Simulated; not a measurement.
# Magnetic orders of MnPt₃

Method: DFT r2SCAN, scalar-relativistic, plane waves, PAW.

```
CELL_PARAMETERS angstrom
3.89700 0.00000 0.00000
0.00000 3.89700 0.00000
0.00000 0.00000 3.89700
ATOMIC_POSITIONS crystal
Mn 0.00000 0.00000 0.00000
Pt 0.00000 0.50000 0.50000
Pt 0.50000 0.00000 0.50000
Pt 0.50000 0.50000 0.00000
```

```
plane-wave cutoff                               : 500 eV
Γ-centred k-mesh                                : 12×12×12
occupation rule                                 : Gaussian smearing, 0.1 eV
list of starting moments (μB, in atom order)    : 4 0 0 0
check for lower electronic states after the SCF : off
```

All runs keep this geometry, which isn't relaxed for the lowest state (largest force there 0.000 eV/Å, pressure 2.1 GPa) and needn't be a stable compound; relaxing each order would shift the differences by some 30 meV/atom, going by the pressures and a bulk modulus of about 150 GPa. r2SCAN tends to overstate moments in metals, so a weak moment here may be absent in the real material. Site moments are spin moments in atom-centred spheres that scale with the neighbour distance. The states are those that the runs reached from these starts; a lower one can exist. No antiferromagnetic start is among these.

Question: Order the starts by the energy of the state that they reach, lowest first.
A. ferromagnetic
B. no spin

Answer: A (0.00 meV/atom), B (689 meV/atom).

```tsv
start	ends	energy above lowest (meV/atom)	site moments (μB)	gap on mesh (eV)	P (GPa)
no spin	non-magnetic	689	none over 0.05	metal	-10.9
ferromagnetic	ferromagnetic	0.00	Mn +4.04, Pt +0.19 (×3)	metal	2.1
```

Time and hardware: of two timed runs behind this (r2SCAN single point; inputs of 4 atoms), the shorter took 35 s of wall time and the longer 2 min, on one thread of Arm Neoverse V1. Launch command: `dft run input.yaml --threads 1 --pin off --max-ram 2560MiB --backend cpu --events-out ev --progress --plain --runs-dir out`. The hosts were shared, so the times are rough. The program was a development build.
